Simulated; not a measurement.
# Ga7SnAs8: course of a relaxation

Level of theory: DFT LDA, scalar-relativistic, plane waves, PAW. Settings: 420 eV cutoff, 3×3×3 k-mesh, Gaussian smearing of 0.02 eV, no spin polarisation.

What was changed: Sn on a Ga site (Wyckoff letter a), charge +1, atoms relaxed at the host's cell.

In a supercell of 16 atoms the defect feels its periodic images.

Spin polarisation was left out.

Command:

```bash
dft run input.yaml --threads 4 --pin off --max-ram 8192MiB --backend cpu --events-out ev --progress --plain --runs-dir out
```

Input:

```yaml
crystal:
  lattice:
    - [0.0, 5.603381592, -5.603381592]
    - [5.603381592, 5.603381592, 0.0]
    - [5.603381592, 0.0, -5.603381592]
  atoms:
    - { symbol: Sn, position: [0.4929135676, 0.0022803587, 0.5034733065] }
    - { symbol: Ga, position: [0.4949952687, 0.5039298736, 0.4980631248] }
    - { symbol: Ga, position: [0.0017699187, -0.0031303188, 0.4982321943] }
    - { symbol: Ga, position: [0.0019157052, 0.5034430263, 0.4981843348] }
    - { symbol: Ga, position: [0.4950797033, -0.0032700932, 0.0053189425] }
    - { symbol: Ga, position: [0.4952055895, 0.5034082335, 0.0049696451] }
    - { symbol: Ga, position: [0.0020481222, -0.00327792, 0.0048769197] }
    - { symbol: Ga, position: [-0.0013838055, 0.5001816298, 0.0015255546] }
    - { symbol: As, position: [0.1229182742, 0.1268633424, 0.1260629643] }
    - { symbol: As, position: [0.1230454659, 0.624549266, 0.1260107299] }
    - { symbol: As, position: [0.6318197011, 0.1306259117, 0.1070682238] }
    - { symbol: As, position: [0.6252878909, 0.6245776452, 0.1259240485] }
    - { symbol: As, position: [0.1088688357, 0.1281609692, 0.6321099411] }
    - { symbol: As, position: [0.1228355159, 0.6246988524, 0.6282099094] }
    - { symbol: As, position: [0.6242305012, 0.1370993471, 0.6388818073] }
    - { symbol: As, position: [0.6283668416, 0.6040303577, 0.6351308533] }
  host:
    lattice:
      - [0.0, 2.801690796, 2.801690796]
      - [2.801690796, 0.0, 2.801690796]
      - [2.801690796, 2.801690796, 0.0]
    atoms:
      - { symbol: Ga, position: [0.0, 0.0, 0.0] }
      - { symbol: As, position: [0.75, 0.75, 0.75] }
total_charge: 1
basis:
  ecutwfc: 420
  xc_grid: 2
kpoints:
  mp_grid: { grid: [3, 3, 3], shift: [0.0, 0.0, 0.0] }
hamiltonian:
  xc: lda
scf:
  occupations: { method: gaussian, width: 0.02 }
output:
  forces: true
  stress: false
  eigenvalues: true
  charged_corrections:
    defect_position: [0.5, 0.0, 0.5]
    epsilon: [[15.8256, 0.0, 0.0], [0.0, 15.8256, 0.0], [0.0, 0.0, 15.8256]]
  write_density: true
  write_potential: true
  elf: true
  volumetric_format: npy
relax:
  adjacent_minimum: "off"
  f_tol: 0.025
  max_steps: 45
```

F is the free energy.

Steps:

```csv
step,F − F(1) (eV),largest force component (eV/Å)
1,0.0000,0.720
2,-0.0448,0.417
3,-0.0570,0.011
4,-0.0570,0.011
```

Relaxed structure:

```
CELL_PARAMETERS angstrom
0.00000 5.60338 -5.60338
5.60338 5.60338 0.00000
5.60338 0.00000 -5.60338
ATOMIC_POSITIONS crystal
Sn 0.49832 0.00027 0.50231
Ga 0.49359 0.50482 0.49762
Ga 0.00266 0.99591 0.49768
Ga 0.00250 0.50462 0.49764
Ga 0.49363 0.99584 0.00664
Ga 0.49373 0.50455 0.00643
Ga 0.00240 0.99584 0.00656
Ga 0.99814 0.50023 0.00215
As 0.12229 0.12740 0.12638
As 0.12240 0.62457 0.12636
As 0.62977 0.13184 0.10722
As 0.62531 0.62449 0.12626
As 0.10323 0.13190 0.63385
As 0.12221 0.62459 0.62928
As 0.62993 0.13208 0.63392
As 0.62982 0.60521 0.63373
```

The structure is cubic, space group F-43m (No. 216). Conventional cell: a = 11.207 Å, b = 11.207 Å, c = 11.207 Å, α = 90.00°, β = 90.00°, γ = 90.00°. Around Sn (site symmetry -43m) lie 4 As at 2.56 Å. Around Ga (site symmetry 2mm) lie 4 As at 2.40 to 2.42 Å. Around Ga (site symmetry -43m) lie 4 As at 2.41 Å. Around As (site symmetry 3m) lie 4 Ga at 2.40 to 2.41 Å. As (site symmetry 3m) is surrounded by 3 Ga at 2.42 Å and 1 Sn at 2.56 Å.

The run converged. The run took 99 s on 4 threads of Intel(R) Xeon(R) Processor @ 2.70GHz (shared host), peak memory 1.5 GiB.